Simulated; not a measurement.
Does relaxation matter for the field gradients of Cs2SnAu2S4?

Start: a structure deposited in the COD.

Space group Fddd:1 (No. 70); a = 6.1430, b = 14.2960, c = 24.5780 Å.

| site | Wyckoff | site symmetry | x | y | z |
| --- | --- | --- | --- | --- | --- |
| Cs | 16g | ..2 | 0.2500 | 0.2500 | 0.4322 |
| Sn | 8a | 222 | 0.0000 | 0.0000 | 0.0000 |
| S | 32h | 1 | 0.2091 | 0.6015 | 0.4414 |
| Au | 16g | ..2 | 0.7500 | 0.7500 | 0.8137 |

One atom of each set is listed; the run and its k-mesh use a cell of 18 atoms with edges of 14.22, 12.67, 7.78 Å.

All values are calculated (DFT, PBE, plane waves and PAW, scalar-relativistic, 420 eV cutoff, Γ-centred 5×5×5 k-points, Fermi–Dirac smearing 0.02 eV), not measured.

The largest force at the start is 0.40 eV/Å. Relaxing the ions at fixed cell moves them by 0.039 Å at most (atom 14, S) and 0.028 Å rms. End positions:

Cs (0.2500, 0.2500, 0.4322)
Sn (0.0000, 0.0000, 0.0000)
S (0.2099, 0.6033, 0.4402)
Au (0.7500, 0.7500, 0.8146)

```
site  moved (Å)                         first shell before                          first shell after  V_zz before (10²¹ V/m²)  η before
  Cs      0.001    8 S at 3.54–3.95 Å; also 2 Au at 3.89 Å    8 S at 3.52–3.93 Å; also 2 Au at 3.89 Å                    -2.70      0.55
  Sn      0.000                              4 S at 2.42 Å                              4 S at 2.45 Å                     5.45      0.31
   S      0.039  1 Au at 2.31 Å, 1 Sn at 2.42 Å, angle 94°  1 Au at 2.32 Å, 1 Sn at 2.45 Å, angle 93°                   -13.64      0.56
  Au      0.023                  2 S at 2.31 Å, angle 174°                  2 S at 2.32 Å, angle 174°                    -43.6      0.43
```

Question: How do the gradients change?

Answer: 

| site | V_zz after | η after | change of V_zz |
| --- | --- | --- | --- |
| Cs | -2.67 | 0.67 | +0.03 |
| Sn | 6.00 | 0.30 | +0.55 |
| S | -14.13 | 0.55 | -0.49 |
| Au | -42.3 | 0.42 | +1.29 |

The largest change of V_zz is on Au, from -43.6 to -42.3. In per cent, |V_zz| changes by -1 on Cs, +10 on Sn, +4 on S, -3 on Au (all sites that start above 0.5).

Spin–orbit coupling is left out, which by the program's warning shifts gradients at and beside heavy atoms such as Au by some per cent, and by up to a factor of two.

Cost: of two timed runs behind this (inputs of 18 atoms), the shorter took 2.1 min of wall time and the longer 4.6 min, on one thread of Intel Xeon Platinum 8488C (Sapphire Rapids). Launch command: `dft run input.yaml --threads 1 --pin off --max-ram 3072MiB --backend cpu --events-out ev --progress --plain --runs-dir out`. The hosts were shared with other jobs. The program was a development build.
